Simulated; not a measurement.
# SnSeS: relaxation of cell and atoms with PBE

SnSeS:

```xyz
3
Lattice="3.7602 0.0000 0.0000 -1.8801 3.2564 0.0000 0.0000 0.0000 6.3640" Properties=species:S:1:pos:R:3 pbc="T T T"
Sn    0.0000    2.1710    0.0487
Se    0.0000    0.0000    4.8221
S     1.8801    1.0855    1.4933
```

The cell comes from a database or a generator and needn't be the stable form of this composition.

| Quantity | Value |
| --- | --- |
| Program | unnamed code |
| Task | relaxation of cell and atoms |
| Functional | PBE |
| Potentials or basis | built-in PAW |
| Cutoff | 420 eV (not typed: the program's choice for these potentials) |
| k mesh | 8 × 8 × 4 |
| Occupations | fermi-dirac, width 0.05 eV |
| Spin | no spin polarisation |

```yaml
Relaxed_volume: 28.63 Å³/atom
Relaxed_cell: a = 3.789 Å, b = 3.789 Å, c = 6.909 Å, α = 90.00°, β = 90.00°, γ = 120.00°
Space_group_after_relaxing_to_0.05_Å: P3m1 (No. 156)
Energy_gained_by_relaxing: 7.3 meV/atom
Ionic_steps: 9
Pressure_after_relaxing: 0.0 GPa
Band_gap_on_the_k_mesh: 0.92 eV, indirect (least direct gap 1.35 eV)
```

The path:
```
step  energy change (eV)  largest force (eV/Å)  volume (Å³)
   1              0.0000                0.2604        77.93
   2             -0.0025                0.4198        81.14
   3             -0.0132                0.0692        82.16
   4             -0.0182                0.0140        83.01
   5             -0.0197                0.0089        84.25
   6             -0.0198                0.0041        85.06
   7             -0.0198                0.0007        85.51
   8             -0.0198                0.0019        85.88
   9             -0.0219                0.0005        85.88
```

Final structure:
```
CELL_PARAMETERS angstrom
3.78855 0.00000 0.00000
-1.89428 3.28098 0.00000
0.00000 0.00000 6.90903
ATOMIC_POSITIONS crystal
Sn 0.33333 0.66667 0.00724
Se 0.00000 0.00000 0.77410
S 0.66667 0.33333 0.21866
```

Levels at points of the mesh, in eV from the valence-band top:
```
             k point  band 14  band 15  band 16  band 17  band 18  band 19  band 20  band 21  band 22
  (0.00, 0.00, 0.00)    -0.90    -0.90    -0.62    -0.02    -0.02     1.34     3.29     4.82     4.82
 (0.00, 0.00, -0.50)    -1.47    -0.90    -0.90     0.00     0.00     2.05     3.28     4.76     4.76
 (0.00, -0.50, 0.00)    -4.31    -2.40    -2.38    -0.80    -0.36     1.06     4.12     5.86     5.86
(0.00, -0.50, -0.50)    -4.42    -2.37    -2.10    -0.70    -0.44     0.92     4.35     5.27     5.92
```

Run time: 9.6 s on 2 threads of AMD EPYC 9R45 96-Core Processor (Zen 5), on a shared host, peak memory 0.53 GiB.

Caveat: the plane-wave basis is chosen anew once the cell has moved, so the energies of steps on either side of that aren't comparable; spin-orbit coupling is left out, which moves the levels of the heavy elements; this functional lacks dispersion, which binds the layers, so the pressure and a relaxed spacing across them are unreliable. A k mesh can miss the band edges.
